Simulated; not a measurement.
# Two states of CrCdF₆

```xyz
8
Lattice="2.5992 1.5006 4.7449 -2.5992 1.5006 4.7449 0.0000 -3.0013 4.7449" Properties=species:S:1:pos:R:3 pbc="T T T"
Cd    0.0000    0.0000    7.1174
Cr    0.0000    0.0000    0.0000
F    -1.0657   -1.5006    8.4222
F     1.8324   -0.1726    8.4222
F    -0.7668    1.6732    8.4222
F     1.0657    1.5006    5.8125
F    -1.8324    0.1726    5.8125
F     0.7668   -1.6732    5.8125
```

Single point with r2SCAN. Cutoff 500 eV, PAW datasets, 4×4×4 Γ-centred k mesh, fermi-dirac filling (width 0.1 eV). The cell carries a charge of -1 e on a uniform background.

State A: no moments (no spin polarisation). State B: Cr2 up (collinear spin).

Problem. Which state is lower, and how do they differ?

Solution. State B is lower by 385.4 meV an atom at zero smearing; in free energy at this smearing B lies -360.6 meV an atom from A.

```
state  free energy (meV/atom)  largest moment in a small sphere (μB)  net moment (μB/cell)  gap on mesh (eV)  pressure (GPa)  largest force (eV/Å)
    A                   360.6                                   0.00                  0.00             metal             n/a                  0.69
    B                     0.0                                   2.35                  3.00              3.06             n/a                  0.92
```

Origin: a database entry at a rescaled volume. Caveats: charged cell with a uniform background; odd electron count without spin polarisation, so a magnetic state may lie lower; the Fermi level lies in a narrow band between gaps, which spin or distortion may split; the k mesh is coarse if the cell is a metal.

Cost: of two timed runs behind this (inputs of 8 atoms), the shorter needed 57 s of wall time and the longer 79 s, on one thread of AMD EPYC 9R14 (Zen 4). Launch command: `dft run input.yaml --threads 1 --pin off --max-ram 2560MiB --backend cpu --events-out ev --progress --plain --runs-dir out`. The hosts were shared, so the times are rough. The program was a development build.
